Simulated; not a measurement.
A relaxation computed with an electronic-structure code, from input to last step.

```yaml
crystal:
  lattice:
    - [4.4865414077, 0.0, 0.0]
    - [0.0, 4.4865414077, 0.0]
    - [0.0, 0.0, 4.4865414077]
  atoms:
    - { symbol: Co, position: [0.1391784334, 0.1391784334, 0.1391784334] }
    - { symbol: Co, position: [0.3608215666, 0.8608215666, 0.6391784334] }
    - { symbol: Co, position: [0.6391784334, 0.3608215666, 0.8608215666] }
    - { symbol: Co, position: [0.8608215666, 0.6391784334, 0.3608215666] }
    - { symbol: Ge, position: [0.8404207689, 0.8404207689, 0.8404207689] }
    - { symbol: Ge, position: [0.6595792311, 0.1595792311, 0.3404207689] }
    - { symbol: Ge, position: [0.3404207689, 0.6595792311, 0.1595792311] }
    - { symbol: Ge, position: [0.1595792311, 0.3404207689, 0.6595792311] }
basis:
  ecutwfc: 500
kpoints:
  mp_grid: { grid: [8, 8, 8] }
hamiltonian:
  xc: r2scan
scf:
  occupations: { method: gaussian, width: 0.1 }
output:
  forces: true
  stress: true
  eigenvalues: true
relax:
  adjacent_minimum: "off"
  f_tol: 0.01
  max_steps: 30
```

```bash
dft run input.yaml --threads 2 --pin off --max-ram 5120MiB --backend cpu --events-out ev --progress --plain --runs-dir out
```

Theory: DFT r2SCAN, scalar-relativistic, plane waves, PAW.

The volume is held at 0.94 times that of the relaxed cell.

Of 4 frames 3 are shown, positions in Å and forces in eV/Å; the SCF threshold varies from step to step. Spin polarisation was left out; whether the Co atoms would carry moments isn't shown by this run.

```xyz
8
Lattice="4.4865 0.0000 0.0000 0.0000 4.4865 0.0000 0.0000 0.0000 4.4865" Properties=species:S:1:pos:R:3:forces:R:3 pbc="T T T" step=1 free_energy_over_end_meV_per_atom=0.55
Co    0.6244    0.6244    0.6244    0.0668    0.0668    0.0668
Co    1.6188    3.8621    2.8677   -0.0668   -0.0668    0.0668
Co    2.8677    1.6188    3.8621    0.0668   -0.0668   -0.0668
Co    3.8621    2.8677    1.6188   -0.0668    0.0668   -0.0668
Ge    3.7706    3.7706    3.7706    0.0339    0.0339    0.0339
Ge    2.9592    0.7160    1.5273   -0.0339   -0.0339    0.0339
Ge    1.5273    2.9592    0.7160    0.0339   -0.0339   -0.0339
Ge    0.7160    1.5273    2.9592   -0.0339    0.0339   -0.0339
8
Lattice="4.4865 0.0000 0.0000 0.0000 4.4865 0.0000 0.0000 0.0000 4.4865" Properties=species:S:1:pos:R:3:forces:R:3 pbc="T T T" step=2 free_energy_over_end_meV_per_atom=0.32
Co    0.6266    0.6266    0.6266    0.0519    0.0519    0.0519
Co    1.6167    3.8599    2.8699   -0.0519   -0.0519    0.0519
Co    2.8699    1.6167    3.8599    0.0519   -0.0519   -0.0519
Co    3.8599    2.8699    1.6167   -0.0519    0.0519   -0.0519
Ge    3.7715    3.7715    3.7715    0.0230    0.0230    0.0230
Ge    2.9583    0.7151    1.5282   -0.0230   -0.0230    0.0230
Ge    1.5282    2.9583    0.7151    0.0230   -0.0230   -0.0230
Ge    0.7151    1.5282    2.9583   -0.0230    0.0230   -0.0230
8
Lattice="4.4865 0.0000 0.0000 0.0000 4.4865 0.0000 0.0000 0.0000 4.4865" Properties=species:S:1:pos:R:3:forces:R:3 pbc="T T T" step=4 free_energy_over_end_meV_per_atom=0.00
Co    0.6345    0.6345    0.6345   -0.0044   -0.0044   -0.0044
Co    1.6088    3.8521    2.8778    0.0044    0.0044   -0.0044
Co    2.8778    1.6088    3.8521   -0.0044    0.0044    0.0044
Co    3.8521    2.8778    1.6088    0.0044   -0.0044    0.0044
Ge    3.7730    3.7730    3.7730    0.0092    0.0092    0.0092
Ge    2.9569    0.7136    1.5297   -0.0092   -0.0092    0.0092
Ge    1.5297    2.9569    0.7136    0.0092   -0.0092   -0.0092
Ge    0.7136    1.5297    2.9569   -0.0092    0.0092   -0.0092
```

It took 63 s on 2 threads of Intel(R) Xeon(R) 6975P-C (Granite Rapids), on a shared host, peak memory 0.77 GiB.